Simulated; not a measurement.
## SnPt: how the axes shrink under pressure

SnPt, P6_3/mmc, a = 4.124 Å, c = 5.439 Å. The structure is a COD entry; whether it is the stable form wasn't checked. The program: PBEsol, PAW, 420 eV, Γ-centred 12×12×8 mesh on 4 atoms, Gaussian smearing 0.10 eV; no spin polarisation. Cell and atoms are relaxed at each pressure, and no other structure is tried, so the rows at high pressure may lie past a change of phase. y = 100 ln(c/c0) with c0 = 5.4392 Å, so nearly a change in per cent. The pressures are the targets, met within 0.03 GPa.

| P (GPa) | y | 100 ln(a/a0) |
| --- | --- | --- |
| -2.0 | ? | ? |
| 0.0 | 0.00 | 0.00 |
| 2.0 | -0.30 | -0.51 |
| 5.0 | -0.73 | -1.22 |
| 10.0 | -1.36 | -2.26 |
| 20.0 | -2.43 | -4.00 |
| 40.0 | -4.05 | -6.71 |

Question: Fit y = c1 P + c2 P² to the other rows, give the linear compressibility along c, and predict the missing y.

Answer: Least squares on the rows shown. y = −0.1450 P + 0.001099 P². The linear compressibility along c is −c1/100 = 1.45 per TPa, against 2.40 along a from the same fit to the last column (its missing entry is 0.54): the crystal is softer along a at low pressure. The runs next to zero pressure give 1.60 and 2.63, so a parabola over the whole range misstates the start. With a term in P³ added, the coefficient of P becomes -0.1545, 7 % more, which shows how far this figure hangs on the form. At P = -2.0 the fit asked for gives 0.29. The run gave 0.34, so the fit is 0.05 too low, 1.1 % of the span of the series, against an rms of 0.02 on the fitted rows. The row lies outside the fitted range. With a term in P³ added, a fit to the same known rows predicts 0.32, which recovers part of the miss; the known rows don't hold the rest.

Spin–orbit coupling is left out, which can shift energies with elements as heavy as these.

Timing: 7 of the runs behind this (inputs of 4 atoms) took 83 s to 2.1 min of wall time each (median 1.7 min), on one thread of Arm Neoverse N1 or Arm Neoverse V2. For example: PBEsol cell relaxation, 83 s. Launch command: `dft run input.yaml --threads 1 --pin off --max-ram 2560MiB --backend cpu --events-out ev --progress --plain --runs-dir out`. The hosts were shared, and the program was a development build.
